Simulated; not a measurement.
## A failed SCF run of Ni

We look at Ni: a measured crystal structure (space group Fm-3m), with 1 atom per cell. Source: COD entry 9013028; the sample's temperature and pressure aren't taken into account, and it need not be the stable phase.

Theory: DFT, PBE, PAW, plane waves, scalar-relativistic.

```yaml
crystal:
  lattice:
    - [0.0, 1.7815, 1.7815]
    - [1.7815, 0.0, 1.7815]
    - [1.7815, 1.7815, 0.0]
  atoms:
    - { symbol: Ni, position: [0.0, 0.0, 0.0], spin: 2.0 }
magnetization:
  spin_polarized: true
hamiltonian:
  xc: pbe
  pseudopotentials: { kind: paw }
basis:
  ecutwfc: 420
kpoints:
  mp_grid: { grid: [12, 12, 12] }
scf:
  occupations: { method: gaussian, width: 0.05 }
  lower_state_search: "off"
  algorithm: density_mixing
  max_iter: 30
  mixing: { algorithm: anderson, ndim: 1, beta: 0.3, preconditioner: none }
output:
  forces: true
  stress: true
```

The starting density is a sum of atomic densities.

With one magnetic atom in the cell its copies can only be parallel; orders in a larger cell may lie lower. Only one magnetic start was run, with no search, so the state need not be the lowest.

The run was started with:
```sh
dft run input.yaml --threads 2 --pin off --max-ram 5120MiB --backend cpu --events-out ev --progress --plain --runs-dir out
```

Time: 3.5 s on 2 threads of Intel(R) Xeon(R) Platinum 8375C CPU @ 2.90GHz (Ice Lake), with other jobs on the host, peak memory 0.26 GiB.

| iteration | Harris–Foulkes energy + 5840 (eV) | largest residual (eV) | M (μB) | absolute moment (μB) |
| --- | --- | --- | --- | --- |
| 1 | 0.5592 | 1.33e+00 | 0.98 | 1.08 |
| 2 | 0.4643 | 4.66e-01 | 0.81 | 0.97 |
| 3 | 0.4529 | 4.65e-02 | 0.80 | 0.97 |
| 4 | 0.4427 | 5.30e-03 | 0.76 | 0.94 |
| 5 | 0.3735 | 1.09e-03 | 0.75 | 0.91 |
| 6 | 0.3391 | 1.20e-03 | 0.73 | 0.88 |
| 9 | 0.2979 | 1.27e-04 | 0.72 | 0.84 |
| 12 | 0.2886 | 2.57e-05 | 0.72 | 0.83 |
| 14 | 0.2871 | 1.33e-05 | 0.71 | 0.82 |
| 17 | 0.2865 | 4.10e-06 | 0.71 | 0.81 |
| 19 | 0.2864 | 1.77e-06 | 0.71 | 0.81 |
| 22 | 0.2863 | 4.85e-07 | 0.71 | 0.81 |
| 25 | 0.2863 | 1.32e-07 | 0.71 | 0.81 |
| 26 | 0.2863 | 8.55e-08 | 0.71 | 0.81 |
| 27 | 0.2863 | 5.54e-08 | 0.71 | 0.81 |
| 28 | 0.2863 | 3.59e-08 | 0.71 | 0.81 |
| 29 | 0.2863 | 2.32e-08 | 0.71 | 0.81 |
| 30 | 0.2863 | 1.50e-08 | 0.71 | 0.81 |

The run ends with: did not converge after 30 iterations: onsite_residual = 8.71e-7 (threshold 1.00e-7), under the density mixer `anderson` [...]

Task: What is going wrong, and which changes make it converge?

Result: The density has nearly settled (residual 1.5e-08 eV after 30 iterations), but the on-site occupations lag behind it. The test that isn't met at the end is that of the on-site occupations (PAW one-centre and Hubbard) (residual 8.71e-7 eV). The setting at fault is “linear mixing, β 0.3, no preconditioner”: with the default settings (MSR1 mixing, preconditioner none) the same cell converges in 9 iterations, spin-polarised, site moments Ni1 0.75 μB, total 0.71 μB per cell, no gap on the k-mesh. With simple mixing and a small β each step removes only a small part of the error. Changes that cure it: mixing history raised to 8 (14 iterations); iteration limit raised to 200 (35 iterations). No help: β lowered to 0.075 (still too slow, last residual 3e-04 eV).
